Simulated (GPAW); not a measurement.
Set up this calculation in GPAW 26.7.0, as an ASE script.

```yaml
Task: relaxation of cell and atoms
Functional: PBEsol
Dispersion: D3(BJ)+ATM
Potentials_or_basis: PAW data sets generated in the run's folder for this functional
Cutoff: 800 eV
Basis: pw
k_mesh: 10 × 10 × 10
Occupations: fermi-dirac, width 0.05 eV
Spin: no spin polarisation
Maxiter: 150
Optimizer: BFGS
Fmax: 0.02 eV/Å
Max_steps: 60
Convergence: density=1e-05 forces=0.0001
```

The system is BP.

```
CELL_PARAMETERS angstrom
0.00000 2.26900 2.26900
2.26900 0.00000 2.26900
2.26900 2.26900 0.00000
ATOMIC_POSITIONS crystal
P 0.75000 0.75000 0.75000
B 0.00000 0.00000 0.00000
```

One way to write it, as run:

run.py

```python
from ase import Atoms
from ase.calculators.mixing import SumCalculator
from ase.filters import FrechetCellFilter
from ase.io import write
from ase.optimize import BFGS
from dftd3.ase import DFTD3
from gpaw import GPAW, PW, setup_paths

setup_paths.insert(0, '.')

atoms = Atoms(['P', 'B'],
              cell=[[0.0, 2.269, 2.269],
                    [2.269, 0.0, 2.269],
                    [2.269, 2.269, 0.0]],
              scaled_positions=[[0.75, 0.75, 0.75],
                                [0.0, 0.0, 0.0]],
              pbc=True)

calc = GPAW(mode=PW(800),
            xc='PBEsol',
            kpts={'size': (10, 10, 10), 'gamma': True},
            occupations={'name': 'fermi-dirac', 'width': 0.05},
            nbands=11,
            convergence={'density': 1e-05, 'forces': 0.0001},
            maxiter=150,
            txt='gpaw.txt')
atoms.calc = SumCalculator([calc, DFTD3(damping='d3bj', params_tweaks=dict(method='pbesol', atm=True))])
opt = BFGS(FrechetCellFilter(atoms), trajectory='relax.traj', logfile='-')
done = opt.run(fmax=0.02, steps=60)
calc.write('gs.gpw')
write('result.traj', atoms)
print('Converged:', done)
print('Cell:', atoms.cell.cellpar().round(4))
print('Volume:', round(atoms.get_volume(), 4))
print(atoms.get_scaled_positions().round(5))
```

Potentials or basis: PAW data sets generated in the run's folder for this functional, pw.

Launch:

```console
$ gpaw-setup -f PBEsol B P
$ OMP_NUM_THREADS=1 python run.py
```

Results of the run:

```json
{
 "Relaxed volume": "11.35 Å³/atom",
 "Relaxed cell": "a = 3.179 Å, b = 3.179 Å, c = 3.179 Å, α = 60.00°, β = 60.00°, γ = 60.00°",
 "Space group after relaxing (to 0.05 Å)": "F-43m (No. 216)",
 "Energy gained by relaxing": "4.5 meV/atom",
 "Ionic steps": "3",
 "Pressure after relaxing": "0.1 GPa",
 "Band gap on the k mesh": "1.10 eV, indirect (least direct gap 3.41 eV)",
 "Dispersion energy per atom": "-0.236 eV"
}
```

Caveat: the real-space grid changes only in steps as the cell moves.

It took 63 s on 1 thread of Arm Neoverse N1, on a shared host, peak memory 0.19 GiB.
